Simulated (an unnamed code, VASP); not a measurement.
Two plane-wave programs on GaSe

File POSCAR:

```
GaSe
1.0
    1.8870902652      1.0895120726      8.7046986292
   -1.8870902652      1.0895120726      8.7046986292
    0.0000000000     -2.1790241452      8.7046986292
Ga Se
2 2
Direct
    0.9531865600      0.9531865600      0.9531865600
    0.0464604800      0.0464604800      0.0464604800
    0.2423276300      0.2423276300      0.2423276300
    0.4240253300      0.4240253300      0.4240253300
```

INCAR.step1

```
  PREC = Accurate
  ENCUT = 520
  ISMEAR = 0
  SIGMA = 0.02
  LREAL = False
  LASPH = True
  NELM = 100
  NBANDS = 27
  GGA = PE
  ALGO = Normal
  EDIFF = 1E-4
  LWAVE = True
  LCHARG = False
```

INCAR.step2

```
  PREC = Accurate
  ENCUT = 520
  EDIFF = 1E-6
  ISMEAR = 0
  SIGMA = 0.02
  LREAL = False
  LASPH = True
  NELM = 100
  ALGO = Normal
  ISIF = 2
  LWAVE = False
  LCHARG = False
  METAGGA = R2SCAN
  LMIXTAU = True
  NBANDS = 27
  ISTART = 1
```

Contents of KPOINTS:

```
regular mesh
0
Gamma
  9 9 9
```

Input for the unnamed code:

```yaml
crystal:
  lattice:
    - [1.8870902652, 1.0895120726, 8.7046986292]
    - [-1.8870902652, 1.0895120726, 8.7046986292]
    - [0.0, -2.1790241452, 8.7046986292]
  atoms:
    - { symbol: Ga, position: [0.95318656, 0.95318656, 0.95318656] }
    - { symbol: Ga, position: [0.04646048, 0.04646048, 0.04646048] }
    - { symbol: Se, position: [0.24232763, 0.24232763, 0.24232763] }
    - { symbol: Se, position: [0.42402533, 0.42402533, 0.42402533] }
basis:
  ecutwfc: 500
kpoints:
  mp_grid: { grid: [9, 9, 9] }
hamiltonian:
  xc: r2scan
scf:
  occupations: { method: gaussian, width: 0.02 }
output:
  forces: true
  stress: true
  eigenvalues: true
  populations: true
```

Measurements of this composition are mostly on another form, of space group No. 187.

Alike in both runs: task single point; functional r2SCAN; k mesh 9 × 9 × 9; occupations gaussian, width 0.02 eV; no spin polarisation.

|  | VASP | unnamed code |
| --- | --- | --- |
| version | VASP 6.6.1 | unnamed code |
| potentials or method | VASP PAW PBE potentials, release 64 (Ga_d, Se) | scalar-relativistic, plane waves, PAW |
| plane-wave cutoff (eV) | 520 | 500 |
| valence electrons in the cell | 38 | 58 |

The unnamed code gave:

* gap on the k mesh at the Fermi level (eV): 1.87
* least direct gap on the mesh (eV): 1.88
* pressure (GPa): -0.2
* rms of the force components (eV/Å): 0.019

What did VASP give for the same quantities?

gap on the k mesh at the Fermi level (eV): 1.84; least direct gap on the mesh (eV): 1.85; pressure (GPa): -0.1; rms of the force components (eV/Å): 0.015.

Atom by atom the forces differ by 0.011 eV/Å (rms over components). The two sets of potentials don't hold the same shells in valence.

Caveats: the PAW data sets were made with another functional, which shifts forces and pressure a little (VASP); an odd mesh through Γ misses points on the zone boundary, where band edges often lie. r2SCAN opens gaps a little over a GGA but as a rule still falls short of measured ones.
